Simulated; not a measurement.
# Zn4Cd4Se7: the cost of one run

Method: DFT PBEsol, scalar-relativistic, plane waves, PAW.

2 further runs of the same task are left out: 2 set aside as unsound or not needed.

## 1. The structure to begin with

It takes space group Imm2 (No. 44, orthorhombic). Conventional cell: a = 8.241 Å, b = 8.241 Å, c = 11.824 Å, α = 90.00°, β = 90.00°, γ = 90.00°. Zn (site symmetry m) is surrounded by 3 Se at 2.46 Å. Around Zn (site symmetry m) lie 4 Se at 2.46 Å. Cd (site symmetry m) is surrounded by 4 Se at 2.62 Å. Around Cd (site symmetry m) lie 3 Se at 2.62 Å. Se (site symmetry mm2) is surrounded by 2 Zn at 2.46 Å and 2 Cd at 2.62 Å. Se (site symmetry 1) has 2 Zn at 2.46 Å and 2 Cd at 2.62 Å as nearest neighbours.

The input asks for a charge of +2 e on the cell.

Structure file:

```xyz
15
Lattice="0.0000 -8.2412 0.0000 8.2412 0.0000 0.0000 -4.1206 4.1206 5.9122" Properties=species:S:1:pos:R:3 pbc="T T T"
Zn    2.0603   -2.0603    2.9561
Zn    2.0603    2.0603    2.9561
Zn   -2.0603   -2.0603    2.9561
Zn   -2.0603    2.0603    2.9561
Cd    0.0000   -4.1206    0.0000
Cd    0.0000    0.0000    0.0000
Cd    4.1206   -4.1206    0.0000
Cd    4.1206    0.0000    0.0000
Se    0.0000    2.0603    4.2967
Se    4.1206   -2.0603    4.2967
Se    4.1206    2.0603    4.2967
Se    2.0603   -4.1206    1.6156
Se    2.0603    0.0000    1.6156
Se    6.1809   -4.1206    1.6156
Se    6.1809    0.0000    1.6156
```

It goes back to an entry of the Materials Project, which need not be the stable form.

It is built from the cell relaxed beforehand with the same method (25.10 Å³/atom).

## 2. The vacancy and the jump

The supercell lacks one Se atom, at fractional position (0.613, 0.363, 0.727), and holds 15 atoms and a charge of +2 e on a uniform background. Atom 15 (Se), 3.96 Å away, is to jump into the empty site. The cell is fixed.

## 3. Relaxing around the vacancy

The input, input.yaml:

```yaml
crystal:
  lattice:
    - [0.0, -8.2411722246, 0.0]
    - [8.2411722246, 0.0, 0.0]
    - [-4.1205861123, 4.1205861123, 5.9122473967]
  atoms:
    - { symbol: Zn, position: [0.5, 0.5, 0.5] }
    - { symbol: Zn, position: [0.0, 0.5, 0.5] }
    - { symbol: Zn, position: [0.5, 0.0, 0.5] }
    - { symbol: Zn, position: [0.0, 0.0, 0.5] }
    - { symbol: Cd, position: [0.5, 0.0, 0.0] }
    - { symbol: Cd, position: [0.0, 0.0, 0.0] }
    - { symbol: Cd, position: [0.5, 0.5, 0.0] }
    - { symbol: Cd, position: [0.0, 0.5, 0.0] }
    - { symbol: Se, position: [0.1133697326, 0.3633697326, 0.7267394653] }
    - { symbol: Se, position: [0.6133697326, 0.8633697326, 0.7267394653] }
    - { symbol: Se, position: [0.1133697326, 0.8633697326, 0.7267394653] }
    - { symbol: Se, position: [0.6366302674, 0.3866302674, 0.2732605347] }
    - { symbol: Se, position: [0.1366302674, 0.3866302674, 0.2732605347] }
    - { symbol: Se, position: [0.6366302674, 0.8866302674, 0.2732605347] }
    - { symbol: Se, position: [0.1366302674, 0.8866302674, 0.2732605347] }
total_charge: 2
basis:
  ecutwfc: 420
kpoints:
  mp_grid: { grid: [4, 4, 4] }
hamiltonian:
  xc: pbesol
scf:
  occupations: { method: gaussian, width: 0.05 }
output:
  forces: true
  stress: true
  eigenvalues: true
relax:
  adjacent_minimum: "off"
  f_tol: 0.02
  max_steps: 50
```

Command:

```bash
$ dft run input.yaml --threads 4 --pin off --max-ram 9216MiB --backend cpu --events-out ev --progress --plain --runs-dir out
```

**Question.** How long does this run take on 4 threads of AMD EPYC 7R43 (Zen 3), shared host, and how much memory does it need?

About 4.1 min, with a peak of 1.9 GiB.
